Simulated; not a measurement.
## What a change of settings does to a run on MgSc

The cell is the one relaxed in the Materials Project (mp-1174), not relaxed further here; entries there can be hypothetical. The listed cell was then made from it by scaling, straining or moving an atom.

First run: DFT, PBEsol, PAW with the program's default frozen-core files, scalar-relativistic.

Command: `dft run input.yaml --threads 1 --pin off --max-ram 2048MiB --backend cpu --events-out ev --progress --plain --runs-dir out` The run took about 2.7 s on 1 thread of a shared machine.

```yaml
crystal:
  lattice:
    - [3.5478445891, 0.0, 0.0]
    - [0.0, 3.5478445891, 0.0]
    - [0.0, 0.0, 3.5478445891]
  atoms:
    - { symbol: Mg, position: [0.0, 0.0, 0.0] }
    - { symbol: Sc, position: [0.5, 0.5, 0.5] }
kpoints:
  mp_grid: { grid: [11, 11, 11] }
scf:
  occupations: { method: fermi_dirac, width: 0.03 }
hamiltonian:
  xc: pbesol
  pseudopotentials: { kind: paw }
output:
  forces: true
  stress: true
  eigenvalues: true
  efg: { contact_densities: true }
```

Result: converged; pressure 0.66 GPa; 6 SCF iterations.

Spin polarisation is left out, and whether a magnetic state lies lower isn't shown here.

The input is then changed:

```diff
@@ -13,5 +13,5 @@
 hamiltonian:
   xc: pbesol
-  pseudopotentials: { kind: paw }
+  pseudopotentials: { kind: nc, accuracy: standard }
 output:
   forces: true
```

Predict the outcome of the changed run.

It was refused before any iteration. The program says:
```
Error: output.efg without hamiltonian.pseudopotentials.kind: paw|paw_fr|all_electron or hamiltonian.pseudopotentials.kind: all_electron — the all-electron EFG reconstruction needs the PAW one-centre densities; drop the efg request, or set kind: paw (paw_fr under spin-orbit coupling) (under a functional that reads the kinetic-energy density, kind: paw is refused in some combinations and carries risks of its own in the rest: see hamiltonian.xc for the refusals and hamiltonian.pseudopotentials.kind for the risks, both in the input reference; kind: paw is refused beside gw.static_remainder)
```
